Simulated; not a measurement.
**GaAs: symmetry broken, then relaxed**

Method: DFT r2SCAN, scalar-relativistic, plane waves, PAW. Settings: plane waves to 500 eV, k-mesh 8×8×8 (Γ-centred), Gaussian smearing 0.05 eV. No spin polarisation. Energies are free energies at this smearing, counted from the undisturbed cell; pressure is positive in compression.

Zero of the scan (relaxed at this level):

```yaml
crystal:
  lattice:
    - [0.00000, 2.83320, 2.83320]
    - [2.83320, 0.00000, 2.83320]
    - [2.83320, 2.83320, 0.00000]
  atoms:
    - { symbol: Ga, position: [0.00000, 0.00000, 0.00000] }
    - { symbol: As, position: [0.75000, 0.75000, 0.75000] }
```

The atoms are displaced (Å, in the unstrained cell):

```tsv
atom	ux	uy	uz
Ga1	0.031	0.038	-0.008
As2	-0.031	-0.038	0.008
```

Cell and atoms are then relaxed.

Does the relaxation return to the undisturbed structure?

Yes (up to a choice of domain or origin): same space group and volume, and an energy 0.0 meV/atom from it. The disturbance itself cost 24.4 meV/atom. The final space group reads F-43m (tolerance 0.05 Å) and the volume changes by 0.00 %.

Final structure:

```
Ga As
1.0
    -0.00004    2.83308    2.83325
     2.83314   -0.00003    2.83324
     2.83315    2.83308   -0.00005
Ga As
1 1
Direct
  0.99998 0.99998 0.00003
  0.75002 0.75002 0.74997
```

The relaxation, step by step (energy from the first step; small jumps at an unchanged geometry come where the plane waves are selected anew for the new cell):

| step | ΔE (meV/atom) | largest force component (eV/Å) | pressure (GPa) |
| --- | --- | --- | --- |
| 1 | 0.0 | 0.747 | 0.31 |
| 2 | -21.0 | 0.097 | 0.26 |
| 3 | -24.4 | 0.012 | -0.01 |
| 4 | -24.4 | 0.002 | 0.00 |
| 5 | -24.4 | 0.002 | 0.00 |

Frames along the relaxation (Å, eV/Å):

```xyz
2
Lattice="0.000 2.833 2.833 2.833 0.000 2.833 2.833 2.833 0.000" Properties=species:S:1:pos:R:3:forces:R:3 pbc="T T T" step=1
Ga    0.031    0.038   -0.008   -0.614   -0.747    0.281
As    4.219    4.211    4.258    0.614    0.747   -0.281
2
Lattice="0.014 2.850 2.855 2.857 0.009 2.860 2.817 2.815 0.049" Properties=species:S:1:pos:R:3:forces:R:3 pbc="T T T" step=2
Ga   -0.002   -0.002    0.000   -0.084   -0.097    0.068
As    4.267    4.258    4.322    0.084    0.097   -0.068
2
Lattice="0.000 2.833 2.834 2.834 0.000 2.835 2.833 2.832 0.001" Properties=species:S:1:pos:R:3:forces:R:3 pbc="T T T" step=3
Ga    0.000    0.000   -0.001   -0.005   -0.004    0.012
As    4.250    4.249    4.253    0.005    0.004   -0.012
2
Lattice="0.000 2.833 2.833 2.833 0.000 2.833 2.833 2.833 0.000" Properties=species:S:1:pos:R:3:forces:R:3 pbc="T T T" step=4
Ga    0.000    0.000    0.000   -0.001   -0.001    0.002
As    4.250    4.250    4.250    0.001    0.001   -0.002
2
Lattice="0.000 2.833 2.833 2.833 0.000 2.833 2.833 2.833 0.000" Properties=species:S:1:pos:R:3:forces:R:3 pbc="T T T" step=5
Ga    0.000    0.000    0.000   -0.001   -0.001    0.002
As    4.250    4.250    4.250    0.001    0.001   -0.002
```

Wall-clock times with 2 atoms in the input, where recorded: r2SCAN single point (2 runs), 4.7 to 30 s each; r2SCAN cell relaxation, 2.4 min. They ran on one thread of Intel Xeon Platinum 8488C (Sapphire Rapids). Launch command: `dft run input.yaml --threads 1 --pin off --max-ram 2560MiB --backend cpu --events-out ev --progress --plain --runs-dir out`. The times give a sense of scale, and aren't a controlled comparison. The hosts were shared with other jobs. The program was a development build.
